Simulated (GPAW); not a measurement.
# Cu2O (Cuprite) (Pn-3m) in GPAW: further runs, part 2 of 2

GPAW 26.7.0.

## (4) Equation of state, MS2

Input file run.py:

```python
from ase.eos import EquationOfState
from ase.io import Trajectory, read
from ase.units import GPa
from gpaw import GPAW, PW

atoms = read('Cu2O.cif')

traj = Trajectory('eos.traj', 'w')
volumes, energies = [], []
for x in [0.94, 0.96, 0.98, 1.0, 1.02, 1.04, 1.06]:
    a = atoms.copy()
    a.set_cell(atoms.cell * x**(1 / 3), scale_atoms=True)
    calc = GPAW(mode=PW(800),
                xc='MGGA_X_MS2+GGA_C_REGTPSS',
                kpts={'size': (5, 5, 5), 'gamma': True},
                occupations={'name': 'fermi-dirac', 'width': 0.05},
                nbands=51,
                convergence={'density': 1e-05, 'energy': 1e-05},
                maxiter=150,
                txt=f'eos-{x:.2f}.txt')
    a.calc = calc
    energies.append(a.get_potential_energy(force_consistent=True))
    volumes.append(a.get_volume())
    p = -a.get_stress()[:3].mean() / GPa
    calc.write(f'eos-{x:.2f}.gpw')
    traj.write(a)
    print(f'{x:.2f} {volumes[-1]:10.4f} A^3 {energies[-1]:14.6f} eV {p:9.3f} GPa', flush=True)

v0, e0, B = EquationOfState(volumes, energies, eos='birchmurnaghan').fit()
print(f'V0 = {v0:.4f} A^3, E0 = {e0:.6f} eV, B0 = {B / GPa:.2f} GPa')
```

Input file Cu2O.cif:

```cif
data_Cu2O
_cell_length_a 4.26000000
_cell_length_b 4.26000000
_cell_length_c 4.26000000
_cell_angle_alpha 90.00000000
_cell_angle_beta 90.00000000
_cell_angle_gamma 90.00000000
_space_group_name_H-M_alt 'Pn-3m'
_space_group_name_Hall 'P 4n 2 3 -1n'
_space_group_IT_number 224
loop_
_space_group_symop_operation_xyz
'x,y,z'
'-y+1/2,x+1/2,z+1/2'
'-x,-y,z'
'y+1/2,-x+1/2,z+1/2'
'x,-y,-z'
'-y+1/2,-x+1/2,-z+1/2'
'-x,y,-z'
'y+1/2,x+1/2,-z+1/2'
'z,x,y'
'z+1/2,-y+1/2,x+1/2'
'z,-x,-y'
'z+1/2,y+1/2,-x+1/2'
'-z,x,-y'
'-z+1/2,-y+1/2,-x+1/2'
'-z,-x,y'
'-z+1/2,y+1/2,x+1/2'
'y,z,x'
'x+1/2,z+1/2,-y+1/2'
'-y,z,-x'
'-x+1/2,z+1/2,y+1/2'
'-y,-z,x'
'-x+1/2,-z+1/2,-y+1/2'
'y,-z,-x'
'x+1/2,-z+1/2,y+1/2'
'-x+1/2,-y+1/2,-z+1/2'
'y,-x,-z'
'x+1/2,y+1/2,-z+1/2'
'-y,x,-z'
'-x+1/2,y+1/2,z+1/2'
'y,x,z'
'x+1/2,-y+1/2,z+1/2'
'-y,-x,z'
'-z+1/2,-x+1/2,-y+1/2'
'-z,y,-x'
'-z+1/2,x+1/2,y+1/2'
'-z,-y,x'
'z+1/2,-x+1/2,y+1/2'
'z,y,x'
'z+1/2,x+1/2,-y+1/2'
'z,-y,-x'
'-y+1/2,-z+1/2,-x+1/2'
'-x,-z,y'
'y+1/2,-z+1/2,x+1/2'
'x,-z,-y'
'y+1/2,z+1/2,-x+1/2'
'x,z,y'
'-y+1/2,z+1/2,x+1/2'
'-x,z,-y'
loop_
_atom_site_label
_atom_site_type_symbol
_atom_site_symmetry_multiplicity
_atom_site_Wyckoff_symbol
_atom_site_fract_x
_atom_site_fract_y
_atom_site_fract_z
_atom_site_occupancy
Cu1 Cu 4 b 0.7500000000 0.2500000000 0.7500000000 1
O1 O 2 a 0.5000000000 0.5000000000 0.5000000000 1
```

Run with:

```bash
$ OMP_NUM_THREADS=1 python run.py
```

Results (log left out):

| Quantity | Value |
| --- | --- |
| Equilibrium volume | 12.90 Å³/atom (rough: see the caveat) |
| Bulk modulus | 127 GPa (rough) |

Energy against volume, from the lowest point:
```csv
volume (Å³/atom),energy (meV/atom)
12.112,21.89
12.369,9.54
12.627,2.45
12.885,0.00
13.142,1.75
13.400,6.95
13.658,15.71
```

Caveat: with these Cu and Au data sets, volumes or pressures lay over 1.5 % or 2 GPa off other programs in two to four cells of ten; the PAW data sets were made with another functional, which shifts forces and pressure a little; the run has no spin polarisation.

## (5) Band structure, OLYP

Input file run.py:

```python
from ase.dft.bandgap import bandgap
from ase.io import read, write
from ase.units import GPa
from gpaw import GPAW, PW, setup_paths

setup_paths.insert(0, '.')

atoms = read('Cu2O.xyz')

calc = GPAW(mode=PW(800),
            xc='GGA_X_OPTX+GGA_C_LYP',
            kpts={'size': (5, 5, 5), 'gamma': True},
            occupations={'name': 'fermi-dirac', 'width': 0.05},
            nbands=51,
            convergence={'density': 1e-05, 'energy': 1e-05},
            eigensolver='davidson',
            maxiter=150,
            txt='gpaw.txt')
atoms.calc = calc
energy = atoms.get_potential_energy()
forces = atoms.get_forces()
stress = atoms.get_stress()
calc.write('gs.gpw')
write('result.traj', atoms)
print(f'Energy: {energy:.6f} eV')
print('Forces (eV/A):')
print(forces.round(4))
print('Stress (GPa):', (stress / GPa).round(3))
print('Fermi level:', round(calc.get_fermi_level(), 4), 'eV')
print(f'Gap: {bandgap(calc)[0]:.4f} eV, direct: {bandgap(calc, direct=True)[0]:.4f} eV')

path = atoms.cell.bandpath('GXMGRX,MR', npoints=100, eps=1e-4)
bs_calc = calc.fixed_density(kpts=path, symmetry='off', nbands=72,
                             convergence={'bands': 'CBM+6.0', 'eigenstates': 1e-6}, txt='bands.txt')
bs = bs_calc.band_structure()
bs.write('bs.json')
print(f'Gap on the path: {bandgap(bs_calc)[0]:.4f} eV')
```

Input file Cu2O.xyz:

```xyz
6
Lattice="4.2600000000 0.0000000000 0.0000000000 0.0000000000 4.2600000000 0.0000000000 0.0000000000 0.0000000000 4.2600000000" Properties=species:S:1:pos:R:3 pbc="T T T"
Cu     3.1950000000      1.0650000000      3.1950000000
Cu     3.1950000000      3.1950000000      1.0650000000
Cu     1.0650000000      3.1950000000      3.1950000000
Cu     1.0650000000      1.0650000000      1.0650000000
O      2.1300000000      2.1300000000      2.1300000000
O      0.0000000000      0.0000000000      0.0000000000
```

Potentials or basis: PAW data sets generated in the run's folder for this functional, pw.

Run with:

```bash
$ gpaw-setup -f GGA_X_OPTX+GGA_C_LYP Cu O
$ OMP_NUM_THREADS=1 python run.py
```

gpaw.txt:

```text
__  _  _
 | _ |_)|_||  |
 |__||  | ||/\| - 26.7.0

Input parameters:
  mode=PW(ecut=800.0),
  convergence={'density': 1e-05, 'energy': 1e-05},
  eigensolver=Davidson(niter=2),
  kpts=MonkhorstPack(size=(5, 5, 5), gamma=True),
  maxiter=150,
  nbands=51,
  occupations=Occupations(name='fermi-dirac', width=0.05),
  xc=XC(name='GGA_X_OPTX+GGA_C_LYP')

Diagonalizing LCAO Hamiltonian
Converting LCAO to pw mode
    .---------.
   /|         |
  / | Cu      |
 *  |         |
 |  |  O CuCu |
 |  .---------.
 | /Cu       /
 |/         /
 O---------*

Atoms  # Å, Bohr magnetons
|   | symbol |        x |        y |        z |    initial magnetic moments |
|---|--------|----------|----------|----------|-----------------------------|
| 0 |     Cu | 3.195000 | 1.065000 | 3.195000 | ( 0.0000,  0.0000,  0.0000) |
| 1 |     Cu | 3.195000 | 3.195000 | 1.065000 | ( 0.0000,  0.0000,  0.0000) |
| 2 |     Cu | 1.065000 | 3.195000 | 3.195000 | ( 0.0000,  0.0000,  0.0000) |
| 3 |     Cu | 1.065000 | 1.065000 | 1.065000 | ( 0.0000,  0.0000,  0.0000) |
| 4 |      O | 2.130000 | 2.130000 | 2.130000 | ( 0.0000,  0.0000,  0.0000) |
| 5 |      O | 0.000000 | 0.000000 | 0.000000 | ( 0.0000,  0.0000,  0.0000) |

Unit cell  # Å
| periodic |        x |        y |        z |  lengths |    angles |
|----------|----------|----------|----------|----------|-----------|
|      yes | 4.260000 | 0.000000 | 0.000000 | 4.260000 | 90.000000 |
|      yes | 0.000000 | 4.260000 | 0.000000 | 4.260000 | 90.000000 |
|      yes | 0.000000 | 0.000000 | 4.260000 | 4.260000 | 90.000000 |

[... 161 lines left out ...]
|iter:   1| |  -28.885318 | +0.12 |       |
|iter:   2| |  -26.448603 | -1.87 | -0.98 |
|iter:   3| |  -22.812615 | -1.35 | -1.10 |
|iter:   4| |  -22.780741 | -3.17 | -1.73 |
|iter:   5| |  -22.776567 | -3.11 | -1.87 |
|iter:   6| |  -22.775522 | -4.07 | -2.53 |
|iter:   7| |  -22.775851 | -4.64 | -3.06 |
|iter:   8| |  -22.776010c| -4.86 | -3.35 |
|iter:   9| |  -22.776012c| -5.84 | -3.98 |
|iter:  10| |  -22.776011c| -6.78 | -4.26 |
|iter:  11| |  -22.776011c| -7.25 | -4.51 |
|iter:  12| |  -22.776011c| -8.45c| -5.21c|

Converged in 12 steps
Energy contributions relative to reference atoms: (reference = -184247.804553)

Energy contributions:
  Kinetic:          -6.223062
  Coulomb:          -2.742108
  Zero:              0.755227
  External:          0.000000
  Xc:              -14.566022
  Entropy:          -0.000092
  Spinorbit:         0.000000
  ----------------------------
  Free energy:     -22.776057
  Extrapolated:    -22.776011

dipole moment: (-11.959867, -11.959867, -11.959867)  # |e|*Ang

Fermi level: 5.859
Eigenvalues  # (at kpt = [0.000, 0.000, 0.000])
| band index |      eig [eV] | occ [0-2] |
|------------|---------------|-----------|
|          0 |       -14.681 |     2.000 |
|        ... |               |           |
|         20 |         3.750 |     2.000 |
|         21 |         3.750 |     2.000 |
|         22 |         3.901 |     2.000 |
|         23 |         3.901 |     2.000 |
|         24 |         3.901 |     2.000 |
|         25 |         5.536 |     1.997 |
[... 8 lines left out ...]
|         34 |        15.107 |     0.000 |
|         35 |        15.107 |     0.000 |
|        ... |               |           |
|         50 |        29.036 |     0.000 |

Gap: 0.564 eV
Transition (v -> c):
  (s=0, k=0, n=27, [0.00, 0.00, 0.00]) -> (s=0, k=0, n=28, [0.00, 0.00, 0.00])
No difference between direct/indirect transitions

Forces  # eV/Ang
|        x |        y |        z |
|----------|----------|----------|
|  0.00000 | -0.00000 |  0.00000 |  # Cu   0
|  0.00000 |  0.00000 | -0.00000 |  # Cu   1
| -0.00000 |  0.00000 |  0.00000 |  # Cu   2
| -0.00000 | -0.00000 | -0.00000 |  # Cu   3
| -0.00000 | -0.00000 | -0.00000 |  # O    4
|  0.00000 |  0.00000 |  0.00000 |  # O    5

Stress tensor  # eV/Ang^3
|         x |         y |         z |
|-----------|-----------|-----------|
| -0.058643 |  0.000000 |  0.000000 |
|  0.000000 | -0.058643 | -0.000000 |
|  0.000000 | -0.000000 | -0.058643 |

# Writing to gs.gpw (mode='')
```

stdout:

```text
Energy: -22.776011 eV
Forces (eV/A):
[[ 0. -0.  0.]
 [ 0.  0. -0.]
 [-0.  0.  0.]
 [-0. -0. -0.]
 [-0. -0. -0.]
 [ 0.  0.  0.]]
Stress (GPa): [-9.396 -9.396 -9.396 -0.     0.     0.   ]
Fermi level: 5.859 eV
Gap: 0.5635 eV, direct: 0.5635 eV
Gap on the path: 0.5635 eV
```

bands.txt:

```text
Diagonalizing LCAO Hamiltonian
Converting LCAO to pw mode
convergence criteria:
- Maximum integral of absolute [eigenst]ate change: 1e-06 eV^2 / valence electron
maximum number of iterations: 150

SCF iterations
|iter     | |      energy | eigst |  dens |
|---------|-|-------------|-------|-------|
[... 108 lines left out ...]
         [0.5       , 0.5       , 0.23076923],
         [0.5       , 0.5       , 0.26923077],
         [0.5       , 0.5       , 0.30769231],
         [0.5       , 0.5       , 0.34615385],
         [0.5       , 0.5       , 0.38461538],
         [0.5       , 0.5       , 0.42307692],
         [0.5       , 0.5       , 0.46153846],
         [0.5       , 0.5       , 0.5       ]])),
  maxiter=150,
  nbands=72,
  occupations=Occupations(name='fermi-dirac', width=0.05),
  symmetry=Symmetry(point_group=False, time_reversal=False),
  xc=XC(name='GGA_X_OPTX+GGA_C_LYP')
```

Results:

- Free energy: -22.7761 eV
- Pressure: 9.4 GPa
- Band gap on the k mesh: 0.56 eV, direct
- Band gap along the path: 0.56 eV, direct

Levels at the corners of the path, in eV from the valence-band top:
```
point  band 26  band 27  band 28  band 29  band 30  band 31
    Γ     0.00     0.00     0.00     0.56     1.44     1.44
    X    -1.21    -0.39    -0.39     2.33     2.33     4.41
    M    -1.23    -0.65    -0.65     2.06     2.06     3.96
    Γ     0.00     0.00     0.00     0.56     1.44     1.44
    R    -0.57    -0.57    -0.57     2.64     2.64     2.64
    X    -1.21    -0.39    -0.39     2.33     2.33     4.41
    M    -1.23    -0.65    -0.65     2.06     2.06     3.96
    R    -0.57    -0.57    -0.57     2.64     2.64     2.64
```

Caveat: with these Cu and Au data sets, volumes or pressures lay over 1.5 % or 2 GPa off other programs in two to four cells of ten.

## (6) Band structure, optPBE-vdW

Input file run.py:

```python
from ase import Atoms
from ase.dft.bandgap import bandgap
from ase.io import write
from gpaw import GPAW, PW

atoms = Atoms(['Cu', 'Cu', 'Cu', 'Cu', 'O', 'O'],
              cell=[[4.26, 0.0, 0.0],
                    [0.0, 4.26, 0.0],
                    [0.0, 0.0, 4.26]],
              scaled_positions=[[0.75, 0.25, 0.75],
                                [0.75, 0.75, 0.25],
                                [0.25, 0.75, 0.75],
                                [0.25, 0.25, 0.25],
                                [0.5, 0.5, 0.5],
                                [0.0, 0.0, 0.0]],
              pbc=True)

calc = GPAW(mode=PW(800),
            xc={'name': 'optPBE-vdW', 'backend': 'libvdwxc'},
            kpts={'size': (5, 5, 5), 'gamma': True},
            occupations={'name': 'fermi-dirac', 'width': 0.05},
            nbands=51,
            convergence={'density': 1e-05, 'energy': 1e-05},
            maxiter=150,
            txt='gpaw.txt')
atoms.calc = calc
energy = atoms.get_potential_energy()
forces = atoms.get_forces()
calc.write('gs.gpw')
write('result.traj', atoms)
print(f'Energy: {energy:.6f} eV')
print('Forces (eV/A):')
print(forces.round(4))
print('Fermi level:', round(calc.get_fermi_level(), 4), 'eV')
print(f'Gap: {bandgap(calc)[0]:.4f} eV, direct: {bandgap(calc, direct=True)[0]:.4f} eV')

path = atoms.cell.bandpath('GXMGRX,MR', npoints=80, eps=1e-4)
bs_calc = calc.fixed_density(kpts=path, symmetry='off', nbands=72,
                             convergence={'bands': 'CBM+6.0', 'eigenstates': 1e-6}, txt='bands.txt')
bs = bs_calc.band_structure()
bs.write('bs.json')
print(f'Gap on the path: {bandgap(bs_calc)[0]:.4f} eV')
```

Potentials or basis: GPAW PAW data sets (gpaw-data 1.2.1), pw.

Run with:

```bash
$ OMP_NUM_THREADS=1 python run.py
```

It converged, with:

```yaml
Free_energy: -94.4599 eV
Band_gap_on_the_k_mesh: 0.64 eV, direct
Band_gap_along_the_path: 0.64 eV, direct
```

Levels at the corners of the path, in eV from the valence-band top:
```tsv
point	band 24	band 25	band 26	band 27	band 28	band 29	band 30	band 31	band 32	band 33
Γ	-1.60	-1.60	0.00	0.00	0.00	0.64	1.39	1.39	8.04	8.04
X	-1.71	-1.20	-1.20	-0.39	-0.39	2.37	2.37	4.36	4.36	7.50
M	-1.49	-1.22	-1.22	-0.65	-0.65	2.06	2.06	3.95	3.95	6.93
Γ	-1.60	-1.60	0.00	0.00	0.00	0.64	1.39	1.39	8.04	8.04
R	-1.66	-0.97	-0.58	-0.58	-0.58	2.60	2.60	2.60	4.98	4.98
X	-1.71	-1.20	-1.20	-0.39	-0.39	2.37	2.37	4.36	4.36	7.50
M	-1.49	-1.22	-1.22	-0.65	-0.65	2.06	2.06	3.95	3.95	6.93
R	-1.66	-0.97	-0.58	-0.58	-0.58	2.60	2.60	2.60	4.98	4.98
```

Caveat: the PAW data sets were made with another functional, which shifts forces and pressure a little.

## (7) The runs side by side

```csv
task,level,potentials or basis,eigensolver,band path,band points,gap on the mesh (eV)
equation of state,WC,"PAW data sets generated in the run's folder for this functional, pw",-,-,-,-
equation of state,r2SCAN+D4,"GPAW PAW data sets (gpaw-data 1.2.1), pw",-,-,-,-
equation of state,MS2,"GPAW PAW data sets (gpaw-data 1.2.1), pw",-,-,-,-
band structure,OLYP,"PAW data sets generated in the run's folder for this functional, pw",davidson,"GXMGRX,MR",100,0.56
band structure,optPBE-vdW,"GPAW PAW data sets (gpaw-data 1.2.1), pw",-,"GXMGRX,MR",80,0.64
```

Alike in all rows: no spin polarisation; cell as given; k mesh 5 × 5 × 5; cutoff (eV) 800; smearing fermi-dirac 0.05 eV.

Caveats: with these Cu and Au data sets, volumes or pressures lay over 1.5 % or 2 GPa off other programs in two to four cells of ten (some runs); the run has no spin polarisation (some runs); the PAW data sets were made with another functional, which shifts forces and pressure a little (some runs).

Absolute energies hang on the potentials; compare differences alone.

## (8) Against experiment

Step 2. A measured bulk modulus of Cu2O is 112 GPa (quoted in “Phonons, Nature of Bonding and Their Relation to Anomalous Thermal Expansion Behavior of M2O (M=Au, Ag, Cu)”, 2013, arxiv:1311.4701); the calculated 128 GPa misses it by +14.6 %. The fit is for a static lattice scaled at fixed shape and fixed fractional positions.

Step 5. A measured gap of Cu2O is 2.17 eV (direct; quoted in “Importance of surface oxygen vacancies for ultrafast hot carrier relaxation and transport in Cu2O”, 2021, arxiv:2103.03167); the calculated 0.56 eV misses it by -1.61 eV. So large a miss can be the level of theory's own, or it may mean another phase, state or a wrong row. The value is that of OLYP, without temperature or zero-point motion.

Step 6. A measured gap of Cu2O is 2.17 eV (direct; quoted in “Importance of surface oxygen vacancies for ultrafast hot carrier relaxation and transport in Cu2O”, 2021, arxiv:2103.03167); the calculated 0.64 eV misses it by -1.53 eV. So large a miss can be the level of theory's own, or it may mean another phase, state or a wrong row. The value is that of optPBE-vdW, without temperature or zero-point motion.
